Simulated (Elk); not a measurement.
An Elk run on CeS with settings drawn from a wide range, so not all are converged; totals and levels move with the basis, and no second program has checked them. These are results of DFT, AM05, all-electron APW+lo, Dirac cores, scalar-relativistic bands in Elk 11.2.3 with local patches, not measurements. Elk's input is in atomic units.

Command: `OMP_NUM_THREADS=1 elk`

```
tasks
  0
  110
  115
  15
  21

xctype
  30

rgkmax
  6.5

gmaxvr
  14

lmaxapw
  10

lmaxo
  6

lmaxi
  4

nrmtscf
  2.5

nempty
  12

epspot
  1e-05

epsengy
  1e-05

maxscl
  60

swidth
  0.004

stype
  1

lradstp
  4

mixtype
  1

hmaxvr
  4

nxlo
  2

reducebf
  0.5

spinpol
  .true.

tforce
  .false.

autolinengy
  .true.

sppath
  './'

avec
  0.00000000000 5.38563379976 5.38563379976
  5.38563379976 0.00000000000 5.38563379976
  5.38563379976 5.38563379976 0.00000000000

atoms
  2
  'Ce.in'
  1
  0.000000000000 0.000000000000 0.000000000000   0.000 0.000 -0.200
  'S.in'
  1
  0.500000000000 0.500000000000 0.500000000000   0.000 0.000 0.000

ngridk
  5 5 5

plot1d
  8 30
  0.0000000000 0.0000000000 0.0000000000
  0.5000000000 0.0000000000 0.5000000000
  0.6250000000 0.2500000000 0.6250000000
  0.3750000000 0.3750000000 0.7500000000
  0.0000000000 0.0000000000 0.0000000000
  0.5000000000 0.5000000000 0.5000000000
  0.5000000000 0.2500000000 0.7500000000
  0.5000000000 0.0000000000 0.5000000000
```

Muffin-tin radii in the species files: S 1.76, Ce 2.24 bohr.

The cell comes from COD entry 9008614, which wasn't checked; take it as a given geometry. The listed cell was then made from it by scaling, straining or moving an atom.

Question: What does the run give?

Answer: It refused before any iteration.
```
Error(init0): requested spin-polarised run with spin-unpolarised
 exchange-correlation functional
```

The Elk run behind this (2 atoms in its input) lasted 0.02 s of wall time on one thread (processor not recorded).
